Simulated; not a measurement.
## What settings do to one calculation: Al started on a Si site next to a Si vacancy in 4H-SiC, 31 atoms, charge +1

unnamed code (PAW, plane waves), atoms fixed. The base input:

```yaml
crystal:
  lattice:
    - [6.156136, 0.000000, 0.000000]
    - [0.000000, 5.331370, 0.000000]
    - [0.000000, 0.000000, 10.075947]
  atoms:
    - { symbol: Si, position: [0.500255, 0.005781, 0.499932] }
    - { symbol: Si, position: [0.751382, 0.501339, 0.498685] }
    - { symbol: Si, position: [0.001754, 0.333245, 0.251429] }
    - { symbol: Si, position: [0.498210, 0.339484, 0.249911] }
    - { symbol: Si, position: [0.246974, 0.835618, 0.251614] }
    - { symbol: Si, position: [0.748395, 0.837725, 0.249110] }
    - { symbol: Si, position: [0.253272, 0.170406, 0.752264] }
    - { symbol: Si, position: [0.003265, 0.662995, 0.751424] }
    - { symbol: Si, position: [0.749028, 0.165033, 0.750056] }
    - { symbol: Si, position: [0.499498, 0.662701, 0.749987] }
    - { symbol: Si, position: [0.997985, 0.001176, 0.996700] }
    - { symbol: Si, position: [0.498604, 0.997898, 0.001413] }
    - { symbol: Si, position: [0.247481, 0.498487, 0.999931] }
    - { symbol: Si, position: [0.754826, 0.505568, 0.997913] }
    - { symbol: Al, position: [0.245585, 0.499068, 0.502496] }
    - { symbol: C, position: [0.997192, 0.001781, 0.189110] }
    - { symbol: C, position: [0.501670, 0.002909, 0.187379] }
    - { symbol: C, position: [0.251195, 0.507593, 0.182948] }
    - { symbol: C, position: [0.752354, 0.502694, 0.187246] }
    - { symbol: C, position: [0.002428, 0.998172, 0.690598] }
    - { symbol: C, position: [0.500189, 0.999900, 0.690142] }
    - { symbol: C, position: [0.247385, 0.502372, 0.690090] }
    - { symbol: C, position: [0.749413, 0.501835, 0.688990] }
    - { symbol: C, position: [0.003225, 0.334605, 0.435858] }
    - { symbol: C, position: [0.503783, 0.332418, 0.441076] }
    - { symbol: C, position: [0.248019, 0.827861, 0.440842] }
    - { symbol: C, position: [0.751956, 0.830647, 0.437794] }
    - { symbol: C, position: [0.247968, 0.170328, 0.937406] }
    - { symbol: C, position: [0.999443, 0.669003, 0.937823] }
    - { symbol: C, position: [0.748000, 0.168450, 0.938097] }
    - { symbol: C, position: [0.497683, 0.664066, 0.938626] }
kpoints:
  mp_grid: { grid: [2, 2, 2], shift: [0.5, 0.5, 0.5] }
hamiltonian:
  xc: pbesol
total_charge: 1
scf:
  occupations: { method: fermi_dirac, width: 0.01 }
output:
  forces: true
  eigenvalues: true
  populations: true
  charged_corrections: { epsilon: 9.7 }
```

Command:

```sh
dft run in.yaml --threads 8 --pin off --max-ram 13300MiB --runs-dir r --events-out ev --progress --plain
```

It converged in 8 iterations and 1.6 s of wall time on a shared host; largest force component 2.03 eV/Å. The cutoff was the default, 420 eV. The base isn't a converged reference: it has few k points, and its atoms are unrelaxed. Each run below changes the keys shown and caps the iterations.

```tsv
run	changed	ending	iterations	free energy less the base (meV per atom)	rms change of forces (eV/Å)	change of pressure (GPa)	wall time (s, shared host)
1	mixing beta 0.6, ecutrho_ratio 8, max_iter 60	converged	12	0.0	0.000	–	1.5 CPU
2	xc pbe, max_iter 60, total_charge 3	converged	8	other zero	0.263	–	1.1 CPU
3	width 0.5 eV, mixing algorithm anderson, max_iter 100	converged	11	-81.2	0.431	–	2 CPU
4	mixing algorithm anderson, max_iter 60	converged	11	0.0	0.000	–	1.8 CPU
5	dispersion d3bj, occupations gaussian, max_iter 60	converged	9	other zero	0.004	–	1.3 CPU
6	xc pbe0, max_iter 90	converged	23	other zero	0.354	–	28 CPU
7	dr2_threshold 1e-09, max_iter 80, k points the single k point (½, ½, ½)	converged	10	-89.2	0.553	–	0.7 CPU
8	occupations fixed, max_iter 100	converged	11	0.0	0.000	–	1.3 CPU
9	dispersion rvv10, occupations tetrahedron, max_iter 50	refused	–	–	–	–	–
10	accuracy high, occupations fixed, max_iter 60	converged	15	0.0	0.000	–	2.4 CPU
```

«Other zero»: another functional, charge or dispersion term moves the zero of energy, so the difference says nothing of accuracy.

Runs with exact exchange count the iterations of all their loops.

Problem. Which changes leave the result alone, and which of the same physical model moves the forces most?

Solution. The forces move by under 0.002 eV/Å in runs 1, 4, 8, 10. Run 7 (dr2_threshold 1e-09, max_iter 80, k points the single k point (½, ½, ½)) moves them most among the runs with the same functional, charge and dispersion term, by 0.553 eV/Å.

Problem. Why did some runs give no result?

Solution. - run 9: inconsistent input (hamiltonian.dispersion, hamiltonian.xc): `dispersion: rvv10` has no transferable b for PBE exchange — Sabatini et al. (2013) fitted b=6.3 to rPW86, and the PBE refits of Peng & Perdew (2017) are task-dependent (b=6.6 S22 / b=10.0 layered). …

Hardware used for the timed runs behind this: 8 threads of Intel Xeon 6975P-C. The machines were shared with other jobs. The program was a development build.
